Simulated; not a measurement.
# Zn: a jump of H

Theory: DFT PBE, scalar-relativistic, plane waves, PAW. Settings: 420 eV cutoff, 4×4×4 k-mesh, shifted by half a step, Gaussian smearing of 0.10 eV, no spin polarisation.

Host crystal, relaxed:

```cif
data_structure
_symmetry_space_group_name_H-M 'P 1'
_symmetry_Int_Tables_number 1
_cell_length_a 2.6323
_cell_length_b 2.6323
_cell_length_c 5.1119
_cell_angle_alpha 90.000
_cell_angle_beta 90.000
_cell_angle_gamma 120.000
_cell_volume 30.68
loop_
_atom_site_label
_atom_site_type_symbol
_atom_site_fract_x
_atom_site_fract_y
_atom_site_fract_z
_atom_site_occupancy
Zn1 Zn 0.33333 0.66667 0.25000 1
Zn2 Zn 0.66667 0.33333 0.75000 1
```

In a supercell of 18 host sites, interstitial H hops to an equivalent place, moving 1.89 Å between the relaxed ends. Climbing-image nudged elastic band at fixed cell with images 0 (start) to 4 (end), the path measured over all atoms, converged to 0.05 eV/Å; the order of the saddle wasn't checked, and the small cell leaves errors of about a tenth of an eV. Zero-point motion and tunnelling, which matter for H, are left out. At the top the atom squeezes straight between two others, where symmetry can hold a band on a ridge, so a bent path, such as one by way of a neighbouring hole, may have a much lower barrier.

Supercell rows in host cell vectors: -1 -2 1; 2 1 1; -1 1 1. H was set at (0.333, 0.667, 0.583) of the host cell.

At the relaxed start H has 3 Zn at 1.85 Å, 1 Zn at 2.09 Å.

Question: What barrier does the band give, and what surrounds the atom at the top?

Answer: 0.18 eV at image 2, where H has 2 Zn at 1.77 Å.

Cost: 1 run of about 45 core-minutes, on Arm Neoverse V1 (shared hosts).